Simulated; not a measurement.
## Calculated electric field gradients for PNO

The cell is a Materials Project structure (computed, not necessarily an observed phase), atoms as given.

```cif
data_PNO
_symmetry_space_group_name_H-M 'Cc'
_symmetry_Int_Tables_number 9
_cell_length_a 13.3579
_cell_length_b 4.8216
_cell_length_c 8.6407
_cell_angle_alpha 90.000
_cell_angle_beta 127.696
_cell_angle_gamma 90.000
loop_
_atom_site_label
_atom_site_type_symbol
_atom_site_symmetry_multiplicity
_atom_site_Wyckoff_symbol
_atom_site_fract_x
_atom_site_fract_y
_atom_site_fract_z
P1 P 4 a 0.3326 0.2711 0.3330
P2 P 4 a 0.6644 0.2542 0.1641
P5 P 4 a 0.4992 0.5225 0.2484
N7 N 4 a 0.7084 0.9458 0.2159
N9 N 4 a 0.4298 0.2957 0.5603
N10 N 4 a 0.5708 0.3122 0.9426
O13 O 4 a 0.4046 0.2967 0.2357
O14 O 4 a 0.5994 0.3137 0.2665
O17 O 4 a 0.2908 0.9493 0.2836
```

One atom of each set is listed; the run and its k-mesh use a cell of 18 atoms with edges of 7.10, 7.10, 8.64 Å.

Method: Kohn–Sham DFT, PBE, plane waves and PAW, scalar-relativistic, 420 eV cutoff, Γ-centred 5×5×4 k-points, Fermi–Dirac smearing 0.02 eV.

Conventions: |V_zz| ≥ |V_yy| ≥ |V_xx|, η = (V_xx − V_yy)/V_zz, C_Q = eQV_zz/h.

14N: I = 1, Q = 20.44 mb; O-17: I = 5/2, Q = -25.58 mb. Quadrupole moments are those of Pyykkö's year-2017 table.

```csv
site,atoms,first shell,V_zz (10²¹ V/m²),η,C_Q (MHz)
P1,2,"2 N at 1.56 Å, 2 O at 1.62 Å",-6.44,0.59,–
P2,2,"2 N at 1.54–1.56 Å, 2 O at 1.60–1.63 Å",-7.67,0.61,–
P5,2,"2 N at 1.55–1.56 Å, 2 O at 1.60–1.62 Å",-7.28,0.20,–
N7,2,"2 P at 1.56 Å, angle 140°",6.59,0.44,3.26
N9,2,"2 P at 1.56 Å, angle 150°",7.02,0.17,3.47
N10,2,"2 P at 1.54–1.55 Å, angle 159°",7.10,0.09,3.51
O13,2,"2 P at 1.62 Å, angle 134°",14.34,0.42,-8.87
O14,2,"2 P at 1.60 Å, angle 140°",14.18,0.27,-8.77
O17,2,"2 P at 1.62–1.63 Å, angle 141°",15.05,0.25,-9.31
```

At N7, N9, O13, O14 and O17 V_zz runs parallel to the line that joins its two neighbours (within 3°) in each case. At N10 V_zz points along the line of its two bonds (within 4°).

P has no stable isotope with a ground-state quadrupole moment in the table, so no C_Q is given.

Hardware: 1 thread of Arm Neoverse V2 (aarch64; 8 cores open to the job, memory cap 2.5 GiB, no GPU), a shared host with a load of 0.6 a core. Wall time 69 s, CPU time 69 s, peak memory 0.64 GiB.
